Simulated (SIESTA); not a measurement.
Runs of SIESTA 5.4.2 on P. It takes space group Cmce (No. 64, orthorhombic). The conventional cell has a = 3.295 Å, b = 10.930 Å, c = 4.544 Å, α = 90.00°, β = 90.00°, γ = 90.00°. P (site symmetry m) has 3 P at 2.20 to 2.25 Å as nearest neighbours. 

```tsv
task	level	potentials or basis	cell	k mesh	broadening (eV)	window to (eV)	optical mesh offset	optimiser	force tolerance	energy shift	gap on the mesh (eV)	pressure (GPa)	largest force (eV/Å)
optical spectrum	PBE	PseudoDojo 0.4 standard (PBE files), DZP (energy shift 0.002 Ry)	as given	6 × 6 × 4	0.1 eV	40 eV	true	-	-	0.002 Ry	(b)	3.7	0.62
relaxation of cell and atoms	PBE	PseudoDojo 0.4 standard (PBE files), DZP (energy shift 0.002 Ry)	relaxed	6 × 6 × 4	-	-	-	Broyden	0.01 eV/Å	0.002 Ry	(a)	0.0	-
optical spectrum	PBE	PseudoDojo 0.4 standard (PBE files), DZP (energy shift 0.003 Ry)	as given	8 × 8 × 6	0.3 eV	40 eV	true	-	-	0.003 Ry	0.13	3.6	0.61
electrostatic potential	vdW-DF2	PseudoDojo 0.4 standard (PBE files), SZ (energy shift 0.01 Ry)	as given	8 × 8 × 6	-	-	-	-	-	0.01 Ry	0.38	32.0	4.83
```

Alike in all rows: no spin polarisation; smearing fermi-dirac 0.05 eV; grid cutoff 500 Ry.

Fill in the values left out.

(a) none; (b) 0.12.

Caveats: the basis of atomic orbitals isn't converged, which shifts pressures, moduli and gaps; the basis has no polarisation orbitals (some runs); the pressure on the cell as given is tens of GPa (some runs); the potentials were made for another functional, which shifts forces and pressure (some runs).

A k mesh can miss the band edges.

Not every run made on this cell is shown here.

Time and hardware: 4 timed runs behind this (inputs of 4 atoms) needed 62 s to 9.7 min of wall time each, on one thread of various Arm Neoverse and Intel Xeon processors. Of these: PBE cell relaxation, 9.7 min. Launch command of the longest: `siesta < P.fdf > P.out 2>&1`. The hosts were shared with other jobs, which can slow a run.
